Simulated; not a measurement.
## CrIr3 under changes of volume

One of the cells (13.872 Å³/atom); the others are scaled copies at fixed shape and fractional positions:

```
Ir Cr
1.0
     3.81414    0.00000    0.00000
     0.00000    3.81414    0.00000
     0.00000    0.00000    3.81414
Ir Cr
3 1
Direct
  0.50000 0.00000 0.50000
  0.50000 0.50000 0.00000
  0.00000 0.50000 0.50000
  0.00000 0.00000 0.00000
```

The cell comes from a database or a generator and needn't be the stable form of this composition.

- Program: an electronic-structure code
- Functional: PBEsol
- Potentials or basis: built-in PAW
- Cutoff: 420 eV (not typed: the program's choice for these potentials)
- k mesh: 7 × 7 × 7
- Occupations: fermi-dirac, width 0.05 eV
- Spin: collinear spin, ferromagnetic start
- Starting moments: [0.6, 0.6, 0.6, 3.0] μB

| volume (Å³/atom) | energy over the lowest point (meV/atom) | pressure (GPa) | moment (μB per cell) |
| --- | --- | --- | --- |
| 13.039 | 14.53 | 12.2 | 1.06 |
| 13.317 | 0.58 | 4.1 | 1.07 |
| 13.594 | 0.00 | -3.1 | 1.08 |
| 13.872 | 11.19 | -9.5 | 1.09 |
| 14.149 | 32.75 | -15.1 | 1.11 |
| 14.427 | 63.36 | -20.0 | 1.12 |
| 14.704 | ? | ? | ? |

Problem. What does the run at 14.704 Å³/atom give?

Solution. Energy over the lowest point 101.93 meV/atom; pressure -24.3 GPa; moment 1.13 μB per cell.

Worked out: A Birch-Murnaghan fit of order 3 (a polynomial in V^(-2/3)) to the other rows has its minimum at 13.47 Å³/atom with B0 = V·E''(V) = 349 GPa and B' = 5.3. It gives 101.86 meV/atom at 14.704 Å³/atom, against the run's 101.93, and -dE/dV = -24.4 GPa, against -24.3. A straight line through the other rows of the moment, of slope 0.0443 μB per Å³/atom, extrapolates to 1.13 μB, against the run's 1.13.

Energies are extrapolated to zero smearing.

Caveats: the PAW data sets come from PBE, with cores solved anew for the run's functional, which leaves a small shift of forces and pressure; the starting moments weren't kept.

Cost: 7 timed runs behind this (PBEsol single point; inputs of 4 atoms) took 5.4 to 7.2 s of wall time each (median 6.5 s), on one thread of Intel Xeon at 2.3 GHz. Launch command: `dft run input.yaml --threads 1 --pin off --max-ram 3584MiB --backend cpu --events-out ev --progress --plain --runs-dir out`. The hosts were shared, so the times are rough. The program was a development build.
